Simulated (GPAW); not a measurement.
# TaSeS (P3m1) in GPAW: settings compared

One crystal, TaSeS, is run at these levels: r2SCAN, PBEsol, LDA; tasks: band structure.

All numbers are computed with GPAW 26.7.0; they aren't measurements. Logs are shortened: lines on timing, memory, paths and dates and some standing lists are left out, and cuts for length are marked. The log counts tension as positive stress, the text compression.

### 1 The crystal as given

It takes space group P3m1 (No. 156, trigonal). Conventional cell: a = 3.433 Å, b = 3.433 Å, c = 6.400 Å, α = 90.00°, β = 90.00°, γ = 120.00°. Ta (site symmetry 3m) has 3 S at 2.49 Å and 3 Se at 2.62 Å as nearest neighbours. Se (site symmetry 3m) is surrounded by 3 Ta at 2.62 Å. Around S (site symmetry 3m) lie 3 Ta at 2.49 Å.

The cell comes from a database or a generator and needn't be the stable form of this composition.

### 2 Band structure, r2SCAN

File run.py:

```python
from ase import Atoms
from ase.dft.bandgap import bandgap
from ase.io import write
from ase.units import GPa
from gpaw import GPAW, PW

atoms = Atoms(['Ta', 'Se', 'S'],
              cell=[[3.4333277683, 0.0, 0.0],
                    [-1.7166638842, 2.9733490669, 0.0],
                    [0.0, 0.0, 6.39995]],
              scaled_positions=[[0.0, 0.0, 0.010597],
                                [0.6666666667, 0.3333333333, 0.743908],
                                [0.3333333333, 0.6666666667, 0.245495]],
              pbc=True)

calc = GPAW(mode=PW(600),
            xc='MGGA_X_R2SCAN+MGGA_C_R2SCAN',
            kpts={'size': (7, 7, 4), 'gamma': True},
            occupations={'name': 'fermi-dirac', 'width': 0.05},
            nbands=25,
            convergence={'density': 1e-05, 'energy': 1e-05},
            maxiter=150,
            txt='gpaw.txt')
atoms.calc = calc
energy = atoms.get_potential_energy()
forces = atoms.get_forces()
stress = atoms.get_stress()
calc.write('gs.gpw')
write('result.traj', atoms)
print(f'Energy: {energy:.6f} eV')
print('Forces (eV/A):')
print(forces.round(4))
print('Stress (GPa):', (stress / GPa).round(3))
print('Fermi level:', round(calc.get_fermi_level(), 4), 'eV')
print(f'Gap: {bandgap(calc)[0]:.4f} eV, direct: {bandgap(calc, direct=True)[0]:.4f} eV')

path = atoms.cell.bandpath('GMKGALHA,LM,KH', npoints=80, eps=1e-4)
bs_calc = calc.fixed_density(kpts=path, symmetry='off', nbands=40,
                             convergence={'bands': 'CBM+6.0', 'eigenstates': 1e-6}, txt='bands.txt')
bs = bs_calc.band_structure()
bs.write('bs.json')
print(f'Gap on the path: {bandgap(bs_calc)[0]:.4f} eV')
```

Potentials or basis: GPAW PAW data sets (gpaw-data 1.2.1), pw.

Started as:

```
OMP_NUM_THREADS=1 python run.py
```

gpaw.txt:

```text
__  _  _
 | _ |_)|_||  |
 |__||  | ||/\| - 26.7.0

Input parameters:
  mode=PW(ecut=600.0),
  convergence={'density': 1e-05, 'energy': 1e-05},
  kpts=MonkhorstPack(size=(7, 7, 4), gamma=True),
  maxiter=150,
  nbands=25,
  occupations=Occupations(name='fermi-dirac', width=0.05),
  xc=XC(name='MGGA_X_R2SCAN+MGGA_C_R2SCAN')

Diagonalizing LCAO Hamiltonian
Converting LCAO to pw mode

            Se

         S

       Ta

Atoms  # Å, Bohr magnetons
|   | symbol |         x |        y |        z |    initial magnetic moments |
|---|--------|-----------|----------|----------|-----------------------------|
| 0 |     Ta |  0.000000 | 0.000000 | 0.067820 | ( 0.0000,  0.0000,  0.0000) |
| 1 |     Se |  1.716664 | 0.991116 | 4.760974 | ( 0.0000,  0.0000,  0.0000) |
| 2 |      S | -0.000000 | 1.982233 | 1.571156 | ( 0.0000,  0.0000,  0.0000) |

Unit cell  # Å
| periodic |         x |        y |        z |  lengths |     angles |
|----------|-----------|----------|----------|----------|------------|
|      yes |  3.433328 | 0.000000 | 0.000000 | 3.433328 |  90.000000 |
|      yes | -1.716664 | 2.973349 | 0.000000 | 3.433328 |  90.000000 |
|      yes |  0.000000 | 0.000000 | 6.399950 | 6.399950 | 120.000000 |

Number of symmetries: 6
Symmetry operations  # r_c * U_cc + t_c -> r_c
|   | kind |            matrix            |
|---|------|------------------------------|
| 0 |  σ   |  1, 1, 0,  0,-1, 0,  0, 0, 1 |
| 1 |  E   |  1, 0, 0,  0, 1, 0,  0, 0, 1 |
| 2 |  C3  |  0, 1, 0, -1,-1, 0,  0, 0, 1 |
| 3 |  σ   |  0,-1, 0, -1, 0, 0,  0, 0, 1 |
| 4 |  σ   | -1, 0, 0,  1, 1, 0,  0, 0, 1 |
| 5 |  C3  | -1,-1, 0,  1, 0, 0,  0, 0, 1 |

BZ-sampling:
  Number of BZ points: 196
  Number of IBZ points: 28

  Monkhorst-Pack size: [7, 7, 4]
  Monkhorst-Pack shift: [0.0, 0.0, 0.125]

K-points  # in reciprocal-cell coordinates
|     |                                coordinates |     weight |
|-----|--------------------------------------------|------------|
|   0 | (  0.00000000,   0.00000000,   0.00000000) | 0.00510204 |
|   1 | (  0.00000000,   0.00000000,   0.25000000) | 0.01020408 |
|   2 | (  0.00000000,   0.00000000,   0.50000000) | 0.00510204 |
|   3 | (  0.14285714,   0.00000000,  -0.25000000) | 0.03061224 |
|   4 | (  0.14285714,   0.00000000,   0.00000000) | 0.03061224 |
|   5 | (  0.14285714,   0.00000000,   0.25000000) | 0.03061224 |
|   6 | (  0.14285714,   0.00000000,   0.50000000) | 0.03061224 |
|   7 | (  0.28571429,  -0.14285714,   0.00000000) | 0.03061224 |
|   8 | (  0.28571429,  -0.14285714,   0.25000000) | 0.06122449 |
|   9 | (  0.28571429,  -0.14285714,   0.50000000) | 0.03061224 |
| ... |                                            |            |
|  27 | (  0.42857143,   0.42857143,   0.50000000) | 0.03061224 |

Plane wave coefficients: 2192
Cutoff: 600.0 eV

Spin-components: 1 (collinear spins)
Bands:           25
Projectors:      16
Spin-degeneracy: 2
Datatype:        complex128

Parallelization:
  kpt:    1
  domain: 1
  band:   1

Density:
  Valence electrons: 25.0
  Components: 1
  Grid points: [20 20 40]
  Charge: 0.0  # |e|

Potential:
  Grid points: [20 20 40]

species:
  Ta:
    name:    Tantalum
    Z:       73.0
    valence: 13
    core:    60
    charge:  0.0  # [|e|]
    compensation charges:
      type: gauss
      rc: 0.42  # [Å]
      lmax: 2
    cutoffs:
      filter: 2.36  # [Å]
      core: 3.45  # [Å]
    projectors
    | kind |    occ | energy [eV] | rcut [Å] |
    |------|--------|-------------|----------|
    |   5s |  2.000 |     -72.790 |    1.365 |
    |   6s |  2.000 |      -5.429 |    1.365 |
    |   5p |  6.000 |     -39.427 |    1.349 |
    |   6p |  0.000 |      -1.396 |    1.349 |
    |   5d |  3.000 |      -3.603 |    1.307 |
    |    d |        |      23.609 |    1.307 |

    Using partial waves for Ta as LCAO basis

  Se:
    name:    Selenium
    Z:       34.0
    valence: 6
    core:    28
    charge:  0.0  # [|e|]
    compensation charges:
      type: gauss
      rc: 0.27  # [Å]
      lmax: 2
    cutoffs:
      filter: 1.77  # [Å]
      core: 2.67  # [Å]
    projectors
    | kind |    occ | energy [eV] | rcut [Å] |
    |------|--------|-------------|----------|
    |   4s |  2.000 |     -17.277 |    0.847 |
    |   4p |  4.000 |      -6.512 |    1.005 |
    |    s |        |       9.935 |    0.847 |
    |    p |        |      20.699 |    1.005 |
    |    d |        |       0.000 |    0.847 |

    Using partial waves for Se as LCAO basis

  S:
    name:    Sulfur
    Z:       16.0
    valence: 6
    core:    10
    charge:  0.0  # [|e|]
    compensation charges:
      type: gauss
      rc: 0.24  # [Å]
      lmax: 2
    cutoffs:
      filter: 1.77  # [Å]
      core: 1.66  # [Å]
    projectors
    | kind |    occ | energy [eV] | rcut [Å] |
    |------|--------|-------------|----------|
    |   3s |  2.000 |     -17.254 |    0.974 |
    |   3p |  4.000 |      -7.008 |    0.979 |
    |    s |        |       9.957 |    0.974 |
    |    p |        |      20.203 |    0.979 |
    |    d |        |       0.000 |    0.900 |

    Using partial waves for S as LCAO basis

Reference energy: -501133.593429  # eV

eigensolver:
  PPCG
  Converge bands: occupied
  niter=2

density mixing:
  MSR1-Mixer
  Pratt-step length: 0.05
  Maximum mixing coefficient: 0.75
  Old densities: 10
  SVD Regularization: 0.005
  Good broyden scale: 1.0
  Trust region scale: 1.0
  Backstep threshold: 4.0
  History deletion threshold: 6.0
  Fourier metric: weight=20.0, sigma=0.015

occupation numbers:
  Fermi-Dirac:
    width: 0.0500  # eV

poisson solver:
  ecut: 4800.0  # eV

xc functional:
  name: MGGA_X_R2SCAN+MGGA_C_R2SCAN with 2 nearest neighbor stencil

convergence criteria:
- Maximum integral of absolute [dens]ity change: 1e-05 electrons / valence electron
- Maximum [total energy] change in last 3 cyles: 1e-05 eV / valence electron
- Maximum integral of absolute [eigenst]ate change: 4e-08 eV^2 / valence electron
maximum number of iterations: 150

SCF iterations
|iter     | |      energy | eigst |  dens |
|---------|-|-------------|-------|-------|
|iter:   1| |  -51.709095 | +0.12 |       |
|iter:   2| |  -46.826600 | -1.45 | -1.15 |
|iter:   3| |  -46.685916 | -1.71 | -1.17 |
|iter:   4| |  -46.690315 | -2.50 | -1.51 |
|iter:   5| |  -46.695518 | -3.06 | -1.79 |
|iter:   6| |  -46.698434 | -3.37 | -2.07 |
|iter:   7| |  -46.697982 | -4.40 | -2.66 |
|iter:   8| |  -46.698080 | -5.22 | -3.01 |
|iter:   9| |  -46.698080c| -6.46 | -3.72 |
|iter:  10| |  -46.698080c| -7.83c| -4.38 |
|iter:  11| |  -46.698080c| -7.64c| -4.86 |
|iter:  12| |  -46.698080c| -8.30c| -5.46c|

Converged in 12 steps
Energy contributions relative to reference atoms: (reference = -501133.593429)

Energy contributions:
  Kinetic:          20.754856
  Coulomb:         -22.288937
  Zero:             -0.359607
  External:          0.000000
  Xc:              -44.793992
  Entropy:          -0.020800
  Spinorbit:         0.000000
  ----------------------------
  Free energy:     -46.708480
  Extrapolated:    -46.698080

dipole moment: (-5.632809, -10.949394, -21.313630)  # |e|*Ang

Fermi level: 7.204
Eigenvalues  # (at kpt = [0.000, 0.000, 0.000])
| band index |      eig [eV] | occ [0-2] |
|------------|---------------|-----------|
|          0 |       -63.670 |     2.000 |
|        ... |               |           |
|          4 |        -8.269 |     2.000 |
|          5 |        -6.741 |     2.000 |
|          6 |         0.332 |     2.000 |
|          7 |         3.343 |     2.000 |
|          8 |         3.344 |     2.000 |
|          9 |         5.395 |     2.000 |
[... 8 lines left out ...]
|         18 |        13.059 |     0.000 |
|         19 |        16.705 |     0.000 |
|        ... |               |           |
|         24 |        20.952 |     0.000 |

No gap
No difference between direct/indirect transitions

Forces  # eV/Ang
|        x |        y |        z |
|----------|----------|----------|
|  0.00000 |  0.00000 | -0.06434 |  # Ta   0
|  0.00000 | -0.00000 |  0.44016 |  # Se   1
| -0.00000 |  0.00000 | -0.37602 |  # S    2

Stress tensor  # eV/Ang^3
|        x |        y |        z |
|----------|----------|----------|
| 0.004153 | 0.000000 | 0.000000 |
| 0.000000 | 0.004153 | 0.000000 |
| 0.000000 | 0.000000 | 0.022038 |

# Writing to gs.gpw (mode='')
```

stdout:

```text
Energy: -46.698080 eV
Forces (eV/A):
[[ 0.      0.     -0.0643]
 [ 0.     -0.      0.4402]
 [-0.      0.     -0.376 ]]
Stress (GPa): [0.665 0.665 3.531 0.    0.    0.   ]
Fermi level: 7.2043 eV
Gap: 0.0000 eV, direct: 0.0000 eV
Gap on the path: 0.0000 eV
```

bands.txt:

```text
Diagonalizing LCAO Hamiltonian
Converting LCAO to pw mode
convergence criteria:
- Maximum integral of absolute [eigenst]ate change: 1e-06 eV^2 / valence electron
maximum number of iterations: 150

SCF iterations
|iter     | |      energy | eigst |  dens |
|---------|-|-------------|-------|-------|
[... 85 lines left out ...]
         [0.5       , 0.        , 0.2       ],
         [0.5       , 0.        , 0.1       ],
         [0.5       , 0.        , 0.        ],
         [0.33333333, 0.33333333, 0.        ],
         [0.33333333, 0.33333333, 0.1       ],
         [0.33333333, 0.33333333, 0.2       ],
         [0.33333333, 0.33333333, 0.3       ],
         [0.33333333, 0.33333333, 0.4       ],
         [0.33333333, 0.33333333, 0.5       ]])),
  maxiter=150,
  nbands=40,
  occupations=Occupations(name='fermi-dirac', width=0.05),
  symmetry=Symmetry(point_group=False, time_reversal=False),
  xc=XC(name='MGGA_X_R2SCAN+MGGA_C_R2SCAN')
```

It took 2.7 min on 1 thread of Arm Neoverse V2, shared host; peak memory 0.54 GiB.

What came out:

```
Free energy             : -46.7085 eV
Pressure                : -1.6 GPa
Largest force           : 0.440 eV/Å
Band gap along the path : none (metal or under the smearing width)
```

Forces in eV/Å, atoms in the order of the input:
```
Ta   0.000  0.000 -0.064
Se   0.000  0.000  0.440
S    0.000  0.000 -0.376
```

Levels at the corners of the path, in eV from the Fermi level:
```
point  band 9  band 10  band 11  band 12  band 13  band 14  band 15  band 16
    Γ   -3.86    -1.81    -0.48    -0.48     0.01     0.14     0.14     3.80
    M   -4.48    -3.92    -3.49    -2.01    -0.94     2.34     2.90     4.02
    K   -5.18    -4.00    -3.73    -3.51     1.45     1.73     1.86     3.80
    Γ   -3.86    -1.81    -0.48    -0.48     0.01     0.14     0.14     3.80
    A   -3.84    -3.69    -0.58    -0.57     0.13     0.13     0.81     4.06
    L   -4.47    -4.01    -2.60    -1.81    -1.24     2.34     2.89     4.10
    H   -5.29    -3.92    -3.74    -3.67     1.27     1.27     1.46     4.54
    A   -3.84    -3.69    -0.58    -0.57     0.13     0.13     0.81     4.06
    L   -4.47    -4.01    -2.60    -1.81    -1.24     2.34     2.89     4.10
    M   -4.48    -3.92    -3.49    -2.01    -0.94     2.34     2.90     4.02
    K   -5.18    -4.00    -3.73    -3.51     1.45     1.73     1.86     3.80
    H   -5.29    -3.92    -3.74    -3.67     1.27     1.27     1.46     4.54
```

Caveat: the PAW data sets were made with another functional, which shifts forces and pressure a little; spin-orbit coupling is left out, which moves the levels of the heavy elements.

### 3 Band structure, PBEsol

run.py, as its differences from that of step 2:

```diff
@@ -4,3 +4,5 @@
 from ase.units import GPa
-from gpaw import GPAW, PW
+from gpaw import GPAW, PW, setup_paths
+
+setup_paths.insert(0, '.')
 
@@ -16,3 +18,3 @@
 calc = GPAW(mode=PW(600),
-            xc='MGGA_X_R2SCAN+MGGA_C_R2SCAN',
+            xc='PBEsol',
             kpts={'size': (7, 7, 4), 'gamma': True},
```

Potentials or basis: PAW data sets generated in the run's folder for this functional, pw.

Started as:

```
gpaw-setup -f PBEsol S Se Ta
OMP_NUM_THREADS=1 python run.py
```

Wall time 70 s (1 thread of Arm Neoverse V2, shared host); peak memory 0.37 GiB.

It converged, with:

```
Free energy             : -21.5917 eV
Pressure                : -4.2 GPa
Largest force           : 0.375 eV/Å
Band gap along the path : none (metal or under the smearing width)
```

Forces in eV/Å, atoms in the order of the input:
```
Ta   0.000  0.000 -0.028
Se   0.000  0.000  0.375
S    0.000  0.000 -0.347
```

Stress tensor (GPa, compression positive):
```
-4.28  0.00  0.00
 0.00 -4.28  0.00
 0.00  0.00 -4.16
```

Levels at the corners of the path, in eV from the Fermi level:
```csv
point,band 9,band 10,band 11,band 12,band 13,band 14,band 15,band 16
Γ,-3.49,-1.53,-0.24,-0.24,-0.03,0.16,0.16,3.77
M,-4.16,-3.54,-3.17,-1.71,-0.93,2.27,2.77,3.78
K,-4.88,-3.65,-3.40,-3.19,1.33,1.70,1.80,3.71
Γ,-3.49,-1.53,-0.24,-0.24,-0.03,0.16,0.16,3.77
A,-3.48,-3.42,-0.33,-0.33,0.14,0.14,0.76,4.03
L,-4.12,-3.63,-2.28,-1.52,-1.23,2.28,2.75,4.07
H,-5.00,-3.61,-3.38,-3.32,1.18,1.20,1.35,4.48
A,-3.48,-3.42,-0.33,-0.33,0.14,0.14,0.76,4.03
L,-4.12,-3.63,-2.28,-1.52,-1.23,2.28,2.75,4.07
M,-4.16,-3.54,-3.17,-1.71,-0.93,2.27,2.77,3.78
K,-4.88,-3.65,-3.40,-3.19,1.33,1.70,1.80,3.71
H,-5.00,-3.61,-3.38,-3.32,1.18,1.20,1.35,4.48
```

Caveat: spin-orbit coupling is left out, which moves the levels of the heavy elements; this functional lacks dispersion, which binds the layers, so the pressure and a relaxed spacing across them are unreliable.

### 4 Band structure, LDA

run.py, as its differences from that of step 3:

```diff
@@ -4,5 +4,3 @@
 from ase.units import GPa
-from gpaw import GPAW, PW, setup_paths
-
-setup_paths.insert(0, '.')
+from gpaw import GPAW, PW
 
@@ -18,3 +16,3 @@
 calc = GPAW(mode=PW(600),
-            xc='PBEsol',
+            xc='LDA',
             kpts={'size': (7, 7, 4), 'gamma': True},
```

Potentials or basis: the program's PAW data sets (release 1.2.1) made for this functional, pw.

Started as:

```
OMP_NUM_THREADS=1 python run.py
```

Wall time 69 s (1 thread of Arm Neoverse V2, shared host); peak memory 0.37 GiB.

It converged, with:

| Quantity | Value |
| --- | --- |
| Free energy | -22.5377 eV |
| Pressure | -7.0 GPa |
| Largest force | 0.606 eV/Å |
| Band gap along the path | none (metal or under the smearing width) |

Forces on the atoms (eV/Å):
```
Ta   0.000  0.000 -0.011
Se   0.000  0.000  0.606
S    0.000  0.000 -0.595
```

Stress tensor (GPa, compression positive):
```
-6.84  0.00  0.00
 0.00 -6.84  0.00
 0.00  0.00 -7.23
```

Levels at the corners of the path, in eV from the Fermi level:
```csv
point,band 9,band 10,band 11,band 12,band 13,band 14,band 15,band 16
Γ,-3.47,-1.49,-0.21,-0.21,-0.03,0.14,0.14,3.76
M,-4.13,-3.52,-3.13,-1.68,-0.91,2.23,2.73,3.74
K,-4.84,-3.61,-3.37,-3.14,1.31,1.68,1.78,3.67
Γ,-3.47,-1.49,-0.21,-0.21,-0.03,0.14,0.14,3.76
A,-3.46,-3.41,-0.31,-0.31,0.13,0.13,0.76,4.02
L,-4.09,-3.60,-2.23,-1.48,-1.22,2.23,2.71,4.06
H,-4.95,-3.57,-3.34,-3.29,1.16,1.19,1.32,4.47
A,-3.46,-3.41,-0.31,-0.31,0.13,0.13,0.76,4.02
L,-4.09,-3.60,-2.23,-1.48,-1.22,2.23,2.71,4.06
M,-4.13,-3.52,-3.13,-1.68,-0.91,2.23,2.73,3.74
K,-4.84,-3.61,-3.37,-3.14,1.31,1.68,1.78,3.67
H,-4.95,-3.57,-3.34,-3.29,1.16,1.19,1.32,4.47
```

Caveat: spin-orbit coupling is left out, which moves the levels of the heavy elements.

### 5 For comparison

An earlier run on the cell as given: functional PBEsol; potentials or basis PAW data sets generated in the run's folder for this functional; cutoff 600 eV; basis pw; k mesh 9 × 9 × 4; occupations fermi-dirac, width 0.05 eV; no spin polarisation.

- Pressure: -4.2 GPa
- Largest force: 0.400 eV/Å
- Band gap on the k mesh: none (metal or under the smearing width)

### 6 The runs side by side

| task | level | potentials or basis | k mesh | band path | band points | pressure (GPa) | largest force (eV/Å) |
| --- | --- | --- | --- | --- | --- | --- | --- |
| band structure | r2SCAN | GPAW PAW data sets (gpaw-data 1.2.1), pw | 7 × 7 × 4 | GMKGALHA,LM,KH | 80 | -1.6 | 0.44 |
| band structure | PBEsol | PAW data sets generated in the run's folder for this functional, pw | 7 × 7 × 4 | GMKGALHA,LM,KH | 80 | -4.2 | 0.38 |
| band structure | LDA | the program's PAW data sets (release 1.2.1) made for this functional, pw | 7 × 7 × 4 | GMKGALHA,LM,KH | 80 | -7.0 | 0.61 |
| single point | PBEsol | PAW data sets generated in the run's folder for this functional, pw | 9 × 9 × 4 | - | - | -4.2 | 0.40 |

Alike in all rows: no spin polarisation; cell as given; cutoff (eV) 600; smearing fermi-dirac 0.05 eV.

Caveats: spin-orbit coupling is left out, which moves the levels of the heavy elements (some runs); this functional lacks dispersion, which binds the layers, so the pressure and a relaxed spacing across them are unreliable (some runs); the PAW data sets were made with another functional, which shifts forces and pressure a little (some runs).

Absolute energies hang on the potentials; compare differences alone.
